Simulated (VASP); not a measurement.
The system is MnBr2.

```
Br Mn
1.0
     3.82000    0.00000    0.00000
    -1.91000    3.30822    0.00000
     0.00000    0.00000    6.19000
Br Mn
2 1
Cartesian
  1.9100 1.1027 4.6425
  0.0000 2.2055 1.5475
  0.0000 0.0000 0.0000
```

Base run:

- Program: VASP 6.6.1
- Functional: PBEsol
- Potentials or basis: VASP PAW PBE potentials, release 64 (Br, Mn_pv)
- Cutoff: 520 eV
- k mesh: 8 × 8 × 6
- Occupations: gaussian, width 0.02 eV
- Spin: collinear spin, ferromagnetic start
- Starting moments: [0.0, 0.0, 4.0] μB

Its results: band gap on the k mesh 1.34 eV, indirect (least direct gap 1.43 eV); net moment 5.00 μB per cell.

**Question.** The run is repeated on the same cell with these changes: functional from PBEsol to r2SCAN. What comes out?

**Answer.** Band gap on the k mesh 2.51 eV, indirect (least direct gap 2.61 eV); net moment 5.00 μB per cell; site moments Br +0.09; Mn +4.52 μB.

r2SCAN gives the wider gap, since meta-GGAs in the generalised Kohn-Sham scheme recover part of the derivative discontinuity.

Wall-clock times with 3 atoms in the input: PBEsol band structure, 3.3 min; r2SCAN band structure, 12 min. They ran on one MPI rank of Intel Xeon Platinum 8488C (Sapphire Rapids). Launch command: `mpirun -np 1 vasp_std > vasp.out`. Each time covers all that its run computed. The hosts were shared, so the times are rough.
